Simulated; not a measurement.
Runs of the program on NiO2. Symmetry: R-3m, No. 166, trigonal system. The conventional cell has a = 2.804 Å, b = 2.804 Å, c = 20.923 Å, α = 90.00°, β = 90.00°, γ = 120.00°. Ni (site symmetry -3m) is surrounded by 6 O at 1.88 Å. O (site symmetry 3m) is surrounded by 3 Ni at 1.88 Å. The cell comes from a database or a generator and needn't be the stable form of this composition.

```csv
level,U,gap on the mesh (eV),pressure (GPa),moment (μB),largest force (eV/Å)
PBEsol+U,Ni d U = 2 eV,1.65,-3.6,0.00,0.43
PBEsol+U,Ni d U = 6 eV,1.83,(a),0.00,0.31
PBEsol,-,1.26,(b),0.00,0.50
PBEsol+U,Ni d U = 4 eV,1.83,-3.4,0.00,0.36
PBEsol+U,Ni d U = 8 eV,0.77,1.9,0.00,0.14
```

Alike in all rows: task density of states; potentials or basis all-electron LAPW, scalar-relativistic; spin collinear, ferromagnetic start; cell as given; k mesh 11 × 11 × 11; cutoff (eV) 439; smearing fermi-dirac 0.05 eV; basis error allowed 0.002 eV/atom.

**Question.** Estimate the missing entries.

**Answer.** (a) -3.2; (b) -3.8.

Caveats: an odd mesh through Γ misses points on the zone boundary, where band edges often lie; the starting moments weren't kept; the magnetic state may not be the lowest (some runs); U is the effective U less J, on atomic orbitals that reach past the spheres (some runs).

Time and hardware: 5 timed runs behind this (inputs of 3 atoms) took 42 to 94 s of wall time each (median 58 s), on 4 threads of Arm Neoverse V2. Launch command: `dft run input.yaml --threads 4 --pin off --max-ram 12288MiB --backend cpu --events-out ev --progress --plain --runs-dir out`. The hosts were shared with other jobs. The program was a development build.
